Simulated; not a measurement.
How much do the gradients of Li3BiP2O8 depend on the method?

Cell: a computed structure from the Materials Project (it need not be an observed phase), its atoms then relaxed with PBE in this cell.

Space group C2/m (No. 12); a = 8.6889, b = 5.7416, c = 6.3810 Å, β = 92.16°.

| site | Wyckoff | site symmetry | x | y | z |
| --- | --- | --- | --- | --- | --- |
| Li1 | 4i | m | 0.6606 | 0.0000 | 0.7999 |
| Li2 | 2a | 2/m | 0.0000 | 0.0000 | 0.0000 |
| Bi | 2c | 2/m | 0.0000 | 0.0000 | 0.5000 |
| P | 4i | m | 0.6452 | 0.0000 | 0.2588 |
| O7 | 4i | m | 0.2364 | 0.0000 | 0.9123 |
| O8 | 4i | m | 0.2765 | 0.0000 | 0.5167 |
| O9 | 8j | 1 | 0.5338 | 0.7835 | 0.2347 |

One atom of each set is listed; the run and its k-mesh use a cell of 14 atoms with edges of 5.21, 5.21, 6.38 Å.

First run. All values are calculated (DFT, PBE, plane waves and PAW, scalar-relativistic, 420 eV cutoff, Γ-centred 4×4×3 k-points, Fermi–Dirac smearing 0.02 eV), not measured.

```json
{"site": "Li1", "V_zz (10²¹ V/m²)": "-0.20", "η": "0.16"}
{"site": "Li2", "V_zz (10²¹ V/m²)": "0.16", "η": "0.08"}
{"site": "Bi", "V_zz (10²¹ V/m²)": "14.81", "η": "0.19"}
{"site": "P", "V_zz (10²¹ V/m²)": "-2.11", "η": "0.21"}
{"site": "O7", "V_zz (10²¹ V/m²)": "8.59", "η": "0.29"}
{"site": "O8", "V_zz (10²¹ V/m²)": "8.91", "η": "0.62"}
{"site": "O9", "V_zz (10²¹ V/m²)": "8.97", "η": "0.27"}
```

Second run. The same atoms and settings, except that spin–orbit coupling is included (fully relativistic PAW files).

Q: Given the first result, estimate the second.

A: 

```json
{"site": "Li1", "V_zz": "-0.20", "η": "0.16", "change of V_zz": "0.00"}
{"site": "Li2", "V_zz": "0.15", "η": "0.07", "change of V_zz": "-0.01"}
{"site": "Bi", "V_zz": "15.08", "η": "0.15", "change of V_zz": "+0.27"}
{"site": "P", "V_zz": "-2.11", "η": "0.23", "change of V_zz": "0.00"}
{"site": "O7", "V_zz": "8.60", "η": "0.29", "change of V_zz": "+0.01"}
{"site": "O8", "V_zz": "8.88", "η": "0.65", "change of V_zz": "-0.03"}
{"site": "O9", "V_zz": "8.95", "η": "0.30", "change of V_zz": "-0.02"}
```

The largest change of V_zz is on Bi, from 14.81 to 15.08. In per cent, |V_zz| changes by +2 on Bi, 0 on P, 0 on O (all sites that start above 0.5).

With these PAW files V_zz is typically within 2 to 3 % of all-electron values, but misses above 10 % occur on Li.

Of two timed runs behind this (inputs of 14 atoms), the shorter took 34 s of wall time and the longer 97 s, on one thread of Arm Neoverse V2. Launch command: `dft run input.yaml --threads 1 --pin off --max-ram 2560MiB --backend cpu --events-out ev --progress --plain --runs-dir out`. The hosts were shared, and the program was a development build.
